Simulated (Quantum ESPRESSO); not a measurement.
# BiO under changes of volume

One of the cells (21.630 Å³/atom); the others are scaled copies at fixed shape and fractional positions:

```
Bi O
1.0
     1.99990    1.15464    3.12233
    -1.99990    1.15464    3.12233
     0.00000   -2.30928    3.12233
Bi O
1 1
Direct
  0.00727 0.00727 0.00727
  0.26773 0.26773 0.26773
```

The cell comes from a database or a generator and needn't be the stable form of this composition.

* Program: Quantum ESPRESSO 7.5
* Functional: LDA
* Potentials or basis: PseudoDojo 0.4.1 SR LDA standard
* Cutoff: 1143 eV
* Density cutoff: 4572 eV
* k mesh: 8 × 8 × 8
* Occupations: fermi-dirac, width 0.05 eV
* Spin: no spin polarisation

```tsv
volume (Å³/atom)	energy over the lowest point (meV/atom)	pressure (GPa)
20.332	0.00	0.3
20.765	1.76	-1.6
21.197	8.41	-3.3
21.630	19.40	-4.8
22.063	34.27	-6.2
22.495	52.59	-7.4
22.928	?	?
```

Problem. What does the run at 22.928 Å³/atom give?

Solution. Energy over the lowest point 73.97 meV/atom; pressure -8.4 GPa.

Worked out: A Birch-Murnaghan fit of order 3 (a polynomial in V^(-2/3)) to the other rows has its minimum at 20.40 Å³/atom with B0 = V·E''(V) = 93 GPa and B' = 4.4 at fixed shape and positions, which overstates the stiffness. It gives 74.03 meV/atom at 22.928 Å³/atom, against the run's 73.97, and -dE/dV = -8.5 GPa, against -8.4.

Energies are extrapolated to zero smearing.

Caveats: an odd number of electrons without spin polarisation forces a metal; a magnetic or distorted state may lie lower.

Time and hardware: 7 timed runs behind this (LDA single point; inputs of 2 atoms) needed 37 to 45 s of wall time each (median 37 s), on 2 MPI ranks of AMD EPYC 7R43 (Zen 3). Launch command: `OMP_NUM_THREADS=1 mpirun -n 2 pw.x -nk 2 -in pw.in > pw.out`. The hosts were shared with other jobs.
